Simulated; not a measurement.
Crystal: NbTe2.

```xyz
3
Lattice="3.7205 0.0000 0.0000 -1.8602 3.2220 0.0000 0.0000 0.0000 7.1483" Properties=species:S:1:pos:R:3 pbc="T T T"
Te    0.0000    2.1480    1.8183
Te    1.8602    1.0740    5.3300
Nb    0.0000    0.0000    0.0000
```

Measurements of this composition are mostly on another form, of space group No. 12.

| Quantity | Value |
| --- | --- |
| Program | unnamed code |
| Task | single point |
| Functional | PBE |
| Potentials or basis | all-electron LAPW, scalar-relativistic |
| Cutoff | 236 eV (chosen from the basis error) |
| Basis error allowed | 0.001 eV/atom |
| k mesh | 8 × 8 × 4 |
| Occupations | fermi-dirac, width 0.05 eV |
| Spin | no spin polarisation |

On this cell: pressure -0.3 GPa; largest force 0.104 eV/Å; band gap on the k mesh none (metal or under the smearing width).

The same run follows on a disturbed copy (atoms moved at random, drawn with an rms of 0.05 Å):

```
CELL_PARAMETERS angstrom
3.72046 0.00000 0.00000
-1.86023 3.22202 0.00000
0.00000 0.00000 7.14827
ATOMIC_POSITIONS crystal
Te 0.33429 0.67666 0.25116
Te 0.67594 0.34340 0.74120
Nb 0.00660 0.00327 0.99994
```

Q: What changes?

A: The energy (extrapolated to zero smearing) moves by +3.0 meV/atom; pressure -0.4 GPa; largest force 0.472 eV/Å; band gap on the k mesh none (metal or under the smearing width).

Forces in eV/Å, atoms in the order of the input:
```
Te   0.150 -0.078  0.282
Te  -0.022 -0.063  0.150
Nb  -0.129  0.141 -0.432
```

Stress tensor (GPa, compression positive):
```
-0.81 -0.22  0.55
-0.22 -0.87 -0.04
 0.55 -0.04  0.34
```

Caveats: this functional lacks dispersion, which binds the layers, so the pressure and a relaxed spacing across them are unreliable (some runs).

Of two timed runs behind this (PBE single point; inputs of 3 atoms), the shorter took 35 s of wall time and the longer 2.8 min, on 2 threads of Intel Xeon at 2.5 GHz (Skylake/Cascade Lake). Launch command: `dft run input.yaml --threads 2 --pin off --max-ram 6144MiB --backend cpu --events-out ev --progress --plain --runs-dir out`. The hosts were shared, so the times are rough. The program was a development build.
